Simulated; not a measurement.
# Sr3SnO (Pm-3m): a series of runs, part 2 of 2

## Step 4: Relaxation of cell and atoms, PBEsol+D4

Contents of input.yaml:

```yaml
crystal:
  lattice:
    - [5.12, 0.0, 0.0]
    - [0.0, 5.12, 0.0]
    - [0.0, 0.0, 5.12]
  atoms:
    - { symbol: Sn, position: [0.0, 0.0, 0.0] }
    - { symbol: Sr, position: [0.5, 0.5, 0.0] }
    - { symbol: Sr, position: [0.5, 0.0, 0.5] }
    - { symbol: Sr, position: [0.0, 0.5, 0.5] }
    - { symbol: O, position: [0.5, 0.5, 0.5] }
hamiltonian:
  xc: pbesol
  pseudopotentials: { kind: paw }
  dispersion: d4
kpoints:
  mp_grid: { grid: [5, 5, 5] }
scf:
  occupations: { method: fermi_dirac, width: 0.05 }
output:
  forces: true
  stress: true
relax:
  f_tol: 0.01
  max_steps: 40
  cell: { stress_tol: 0.05 }
```

Launch:

```bash
$ dft run input.yaml --threads 2 --pin off --max-ram 5632MiB --backend cpu --events-out ev --progress --plain --runs-dir out
```

Wall time 19 s (2 threads of Intel Xeon at 2.50GHz (Skylake/Cascade Lake), shared host); peak memory 0.43 GiB.

The run converged. Its results:

- Free energy: -16993.1550 eV
- Relaxed volume: 26.00 Å³/atom
- Relaxed cell: a = 5.066 Å, b = 5.066 Å, c = 5.066 Å, α = 90.00°, β = 90.00°, γ = 90.00°
- Space group after relaxing (to 0.05 Å): Pm-3m (No. 221)
- Energy gained by relaxing: 4.1 meV/atom
- Ionic steps: 6
- Pressure after relaxing: 0.0 GPa
- Band gap on the k mesh: none (metal or under the smearing width)

Step by step:
| step | energy change (eV) | largest force (eV/Å) | volume (Å³) |
| --- | --- | --- | --- |
| 1 | 0.0000 | 0.0000 | 134.22 |
| 2 | -0.0175 | 0.0000 | 127.71 |
| 3 | -0.0229 | 0.0000 | 130.18 |
| 4 | -0.0206 | 0.0000 | 130.18 |
| 5 | -0.0207 | 0.0000 | 129.99 |
| 6 | -0.0206 | 0.0000 | 129.99 |

Final structure:
```
Sn Sr O
1.0
     5.06564    0.00000    0.00000
     0.00000    5.06564    0.00000
     0.00000    0.00000    5.06564
Sn Sr O
1 3 1
Direct
  0.00000 0.00000 0.00000
  0.50000 0.50000 0.00000
  0.50000 0.00000 0.50000
  0.00000 0.50000 0.50000
  0.50000 0.50000 0.50000
```

Levels at points of the mesh, in eV from the Fermi level:
| k point | band 23 | band 24 | band 25 | band 26 | band 27 | band 28 |
| --- | --- | --- | --- | --- | --- | --- |
| (0.00, 0.00, 0.00) | -0.24 | -0.24 | 0.10 | 0.10 | 0.10 | 0.49 |

Caveat: the plane-wave basis is chosen anew once the cell has moved, so the energies of steps on either side of that aren't comparable; pairwise dispersion overbinds metals, which lowers pressure and volume; the PAW data sets come from PBE, with cores solved anew for the run's functional, which leaves a small shift of forces and pressure.

## Step 5: Relaxation of cell and atoms, revPBE+D3(BJ)

input.yaml, as its differences from that of step 4:

```diff
@@ -12,5 +12,5 @@
 hamiltonian:
-  xc: pbesol
+  xc: revpbe
   pseudopotentials: { kind: paw }
-  dispersion: d4
+  dispersion: d3bj
 kpoints:
```

Potentials or basis: built-in PAW.

Launch:

```bash
$ dft run input.yaml --threads 2 --pin off --max-ram 5632MiB --backend cpu --events-out ev --progress --plain --runs-dir out
```

Log:

```text
Warning: RAYON_NUM_THREADS=2 ignored (pool sized by the plan → 2); use --threads N
Engine: dft, x86_64-unknown-linux-gnu
Pseudopotentials: kind: paw
Pseudopotential: Sn, paw, valence charge 14, recommended cutoff 420 eV (normal), Sn.paw
Pseudopotential: Sr, paw, valence charge 10, recommended cutoff 420 eV (normal), Sr.paw
Pseudopotential: O, paw, valence charge 6, recommended cutoff 420 eV (normal), O.paw
Functional definition: revPBE
  parameter kappa = 1.245
  parameter beta = 0.06672455060314922
  exchange = pbe_x(kappa = kappa, mu = beta*pi^2/3)
  correlation = pbe_c(beta = beta)
Crystal: 5 atoms, lattice volume = 134.218 Å³
Basis set: ecut = 420 eV, 2601 PW (Γ), exchange–correlation on 72×72×72 points (8 copies of the dense FFT grid, shifted against one another)
Bands: 30, of which v1, the nominal top of the filled ones, is band 25 counted from 1 (24 counted from 0)
Symmetry: 48 space group operations
Space group: Pm-3m (ITA 221), of the structure as read, at distance tolerance 5.1e-5 Å
k-points: 10 of 125
Non-local potential: Sn, projectors of the file, l = 0: 2, l = 1: 2, l = 2: 2, l = 3: 2
Non-local potential: Sr, projectors of the file, l = 0: 3, l = 1: 2, l = 2: 2
Non-local potential: O, projectors of the file, l = 0: 2, l = 1: 2, l = 2: 1
PAW form: soft (Blöchl's): semilocal exchange-correlation on the pseudo side does not see the compensation charge
PAW frozen core: Sn, regenerated for the run's functional, and the local potential with it (the file was generated under x = pbe(κ = 0.804, μ = 0.2195149727645171), c = pbe(β = 0.06672455060314922))
PAW frozen core: Sr, regenerated for the run's functional, and the local potential with it (the file was generated under x = pbe(κ = 0.804, μ = 0.2195149727645171), c = pbe(β = 0.06672455060314922))
PAW frozen core: O, regenerated for the run's functional, and the local potential with it (the file was generated under x = pbe(κ = 0.804, μ = 0.2195149727645171), c = pbe(β = 0.06672455060314922))
PAW one-centre angular grid: Sn, 590 points (default); XC on 64 Gauss nodes
PAW one-centre angular grid: Sr, 110 points (default); XC on 64 Gauss nodes
PAW one-centre angular grid: O, 110 points (default); XC on 64 Gauss nodes
Initial density: superposition of atomic densities (neutral atoms: chi_scale 0, normalization atom), corrected by the library's trained network
Initial wavefunctions: pseudopotential atomic-orbital guess
Functional: x = revpbe(κ = 1.245, μ = 0.2195149727645171), c = pbe(β = 0.06672455060314922)
SCF iter   1: F=—  HF=-17253.528545 eV  |F-HF|=—  |Δ(HF+E_count)|=         —  Δρ=2.71e-3  dr2=2.48e-2  ethr=1.77e-3  ⟨swp⟩=9.2  Hψ=1675  notcnv=0
preconditioner: auto → Resta (q_TF=auto, 2.314 Å⁻¹)  ε∞=2.8  [insulator: Δε(μ)=0.172 eV  Ē_g=15.742 eV  σ=0.050 eV  W_gap=0.61  n_scr=26 (ndim 8)  ℏωp=21.3 eV  f_vac=0.000  D(μ)=0.29/eV (n_scr^D=0)  ε∞_Penn≈2.8]
SCF iter   2: F=—  HF=-17253.524430 eV  |F-HF|=—  |Δ(HF+E_count)|=   4.12e-3  Δρ=1.64e-3  dr2=4.33e-3  ethr=4.96e-5  ⟨swp⟩=2.4  Hψ=650  notcnv=0  defer=2
SCF iter   3: F=—  HF=-17253.524053 eV  |F-HF|=—  |Δ(HF+E_count)|=   3.77e-4  Δρ=7.77e-4  dr2=1.50e-3  ethr=8.66e-6  ⟨swp⟩=2.1  Hψ=446  notcnv=0  defer=2
[... 42 lines left out ...]
SCF 4 converged in 6 iterations: F = -17253.524532 eV  dr2 = 1.18e-11
relax step   4: F+E_penalty+E_count = -17253.52453228 eV  Δ(F+E_penalty+E_count) = +4.797e-4 eV  max|allowed force component| = 3.832e-30 eV/Å  Δτ_max = 0.0000 Å  P = -0.008 GPa  Ω = 133.284 Å³  stress off target by 8.40e-3 GPa  SCF on the basis re-selected at this cell (its energy is not comparable with the rows above)  (6 SCF iters)
basis re-selected at this cell: Δ(F+E_penalty+E_count) = +4.797e-4 eV, ΔP = -0.006 GPa vs the last step (what re-selecting the basis moved, of the pressure what is left beyond the Pulay correction that the steps carried, after the strain that the cell walked since its last selection, with what the two solves' SCF thresholds leave and, on support functions, any second-order correction that the steps lacked; it is no measure of the basis error at this ecutwfc). This SCF's stress stands 8.40e-3 GPa from its target on what of the cell is left free (relax.cell.stress_tol is 5.00e-2 GPa) and its largest allowed force component is 3.83e-30 eV/Å (relax.f_tol is 1.00e-2 eV/Å): within both
SCF converged after 6 iterations
Free energy (F): -17253.524532 eV
Harris-Foulkes:  -17253.524532 eV  (|F-HF|=1.82e-11)
Internal energy: -17253.522037 eV  (E = F + TS)
E sigma→0 (E₀):  -17253.523285 eV
Entropy (-TS):   -0.002495 eV (-0.499 meV/atom)
Fermi energy:    9.650512 eV
--- Per-component energies (eV) ---
  E_band       = -345.540038
  E_kinetic    = 1102.776134
  E_local      = -3213.472878  (includes V_loc(G=0)·N_el)
  E_nonlocal   = 618.760054
  E_hartree    = 1170.252889
  E_xc         = -980.474691
  E_vxc        = -679.590691  (∫ρ·V_xc dr)
  E_paw        = -12400.246735  (= ΣΔE_a)
  E_vpaw       = -514.520806  (= ΣTr[D̂ρ^β])
  E_aug_tail   = 0.002386  (compensation charges beyond the density's cutoff)
  E_ewald      = -3548.439656
  E_disp       = -2.539126  (pairwise vdW)
  E_core_change = -0.140414  (= ΣΔE_core)
  E_smearing   = -0.002495  (= −TS)
  E_closure    = 0.000000  (closes the sum)
  Σ components = -17253.524532   (vs F -17253.524532, Δ=0.00e0)
--- Forces (eV/Å), atoms counted from 1 ---
  atom   1  Sn     0.00000000    -0.00000000     0.00000000
  atom   2  Sr    -0.00000000    -0.00000000     0.00000000
  atom   3  Sr     0.00000000     0.00000000     0.00000000
  atom   4  Sr     0.00000000     0.00000000     0.00000000
  atom   5  O      0.00000000    -0.00000000    -0.00000000
  max |Σ_I F_I| component: 5.39e-30 eV/Å
--- Stress (GPa, compression-positive) ---
       -0.008397       0.000000      -0.000000
        0.000000      -0.008397       0.000000
       -0.000000       0.000000      -0.008397
  P = ⅓ Tr σ = -0.0084 GPa (-0.084 kbar)
--- Relaxed structure (3 steps of the walk, 3 accepted, 1 SCFs on fresh bases) ---
  F+E_penalty+E_count = -17253.52453228 eV   max|allowed force component| = 3.832e-30 eV/Å   (the final SCF, on the basis selected at the relaxed cell)
  cell:  # Å, volume = 133.2844 Å³
    - [5.108104204484809, 1.9459917146412693e-34, 6.419766481290786e-35]
    - [1.9459917146412693e-34, 5.108104204484809, 0.0]
    - [6.419766481290786e-35, 0.0, 5.108104204484809]
  atoms:
    - { symbol: Sn, position: [-5.0154425634879e-35, 6.269303204377553e-36, -5.0154425635221095e-36] }
    - { symbol: Sr, position: [0.5, 0.5, 7.523163845214744e-36] }
    - { symbol: Sr, position: [0.5, 4.388512243065084e-35, 0.5] }
    - { symbol: Sr, position: [-5.359801983736284e-46, 0.5, 0.5] }
    - { symbol: O, position: [0.5, 0.5, 0.5] }
```

Wall time 12 s (2 threads of Intel Xeon at 2.50GHz (Skylake/Cascade Lake), shared host); peak memory 0.43 GiB.

Results:

| Property | Result |
| --- | --- |
| Free energy | -17253.5245 eV |
| Relaxed volume | 26.66 Å³/atom |
| Relaxed cell | a = 5.108 Å, b = 5.108 Å, c = 5.108 Å, α = 90.00°, β = 90.00°, γ = 90.00° |
| Space group after relaxing (to 0.05 Å) | Pm-3m (No. 221) |
| Energy gained by relaxing | 0.2 meV/atom |
| Ionic steps | 4 |
| Pressure after relaxing | 0.0 GPa |

Step by step:
```csv
step,energy change (eV),largest force (eV/Å),volume (Å³)
1,0.0000,0.0000,134.22
2,-0.0015,0.0000,132.78
3,-0.0015,0.0000,133.28
4,-0.0010,0.0000,133.28
```

Final structure:
```
CELL_PARAMETERS angstrom
5.10810 0.00000 0.00000
0.00000 5.10810 0.00000
0.00000 0.00000 5.10810
ATOMIC_POSITIONS crystal
Sn 0.00000 0.00000 0.00000
Sr 0.50000 0.50000 0.00000
Sr 0.50000 0.00000 0.50000
Sr 0.00000 0.50000 0.50000
O 0.50000 0.50000 0.50000
```

Caveat: the plane-wave basis is chosen anew once the cell has moved, so the energies of steps on either side of that aren't comparable; the PAW data sets come from PBE, with cores solved anew for the run's functional, which leaves a small shift of forces and pressure.

## Step 6: Relaxation of cell and atoms, revPBE+D4

input.yaml, as its differences from that of step 5:

```diff
@@ -14,3 +14,3 @@
   pseudopotentials: { kind: paw }
-  dispersion: d3bj
+  dispersion: d4
 kpoints:
```

Potentials or basis: built-in PAW.

Launch:

```bash
$ dft run input.yaml --threads 2 --pin off --max-ram 5632MiB --backend cpu --events-out ev --progress --plain --runs-dir out
```

Run time: 12 s. Hardware: 2 threads of Intel Xeon at 2.50GHz (Skylake/Cascade Lake), shared host; peak memory 0.43 GiB.

The run converged. Its results:

```
Free energy                            : -17252.3467 eV
Relaxed volume                         : 27.48 Å³/atom
Relaxed cell                           : a = 5.160 Å, b = 5.160 Å, c = 5.160 Å, α = 90.00°, β = 90.00°, γ = 90.00°
Space group after relaxing (to 0.05 Å) : Pm-3m (No. 221)
Energy gained by relaxing              : 2.1 meV/atom
Ionic steps                            : 4
Pressure after relaxing                : 0.0 GPa
```

The path:
```csv
step,energy change (eV),largest force (eV/Å),volume (Å³)
1,0.0000,0.0000,134.22
2,-0.0050,0.0000,138.97
3,-0.0085,0.0000,137.40
4,-0.0104,0.0000,137.40
```

Final structure:
```
Sn Sr O
1.0
     5.16009    0.00000    0.00000
     0.00000    5.16009    0.00000
     0.00000    0.00000    5.16009
Sn Sr O
1 3 1
Direct
  0.00000 0.00000 0.00000
  0.50000 0.50000 0.00000
  0.50000 0.00000 0.50000
  0.00000 0.50000 0.50000
  0.50000 0.50000 0.50000
```

Caveat: the plane-wave basis is chosen anew once the cell has moved, so the energies of steps on either side of that aren't comparable; the PAW data sets come from PBE, with cores solved anew for the run's functional, which leaves a small shift of forces and pressure.

## Step 7: The runs side by side

```csv
level,gap on the mesh (eV),pressure (GPa),relaxed volume (Å³/atom)
RPBE+D4,-,0.0,27.66
PBEsol+D3(BJ),none,0.0,25.32
PBEsol+D4,none,0.0,26.00
revPBE+D3(BJ),-,0.0,26.66
revPBE+D4,-,0.0,27.48
```

Alike in all rows: task relaxation of cell and atoms; potentials or basis built-in PAW; no spin polarisation; cell relaxed; k mesh 5 × 5 × 5; cutoff (eV) 420; smearing fermi-dirac 0.05 eV.

Caveats: the plane-wave basis is chosen anew once the cell has moved, so the energies of steps on either side of that aren't comparable; the PAW data sets come from PBE, with cores solved anew for the run's functional, which leaves a small shift of forces and pressure; pairwise dispersion overbinds metals, which lowers pressure and volume (some runs).

Total energies depend on the potentials used, so only differences within one code and one set of settings carry meaning.
